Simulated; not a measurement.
A crystal relaxed with r2SCAN in a PAW code has space group I4_1/a:1 (No. 88) and a = 5.431 Å, c = 11.935 Å.

```tsv
atom	site	x	y	z
Sr	4a	0.0000	0.5000	0.2500
Xx	4b	0.5000	0.0000	0.2500
O	16f	0.7351	0.3589	0.0826
```

r2SCAN gives a direct gap of 4.97 eV at Γ. The PBE gap is direct at Γ: 4.54 eV. Meshes: r2SCAN 6×6×6, PBE 6×6×6.

Question: Which element is Xx?
A. Mo
B. W
C. Cr

Answer: B. Xx is W: a 12-atom cell of SrWO4 (I4_1/a) from a materials database. Sr has 8 O at 2.58–2.62 Å; W has 4 O at 1.79 Å; O has 1 W at 1.79 Å and 2 Sr at 2.58–2.62 Å.

Calculated for a static, non-magnetic cell.

No spin-orbit coupling is included; it can move band edges with weight on the heavy atoms by tenths of an eV.

Timing: 5 timed runs behind this (inputs of 12 atoms) needed 22 s to 3.2 min of wall time each (median 46 s), on 4 threads of Intel Xeon at 2.5 GHz (Skylake/Cascade Lake). The hosts were shared, and the program was a development build.
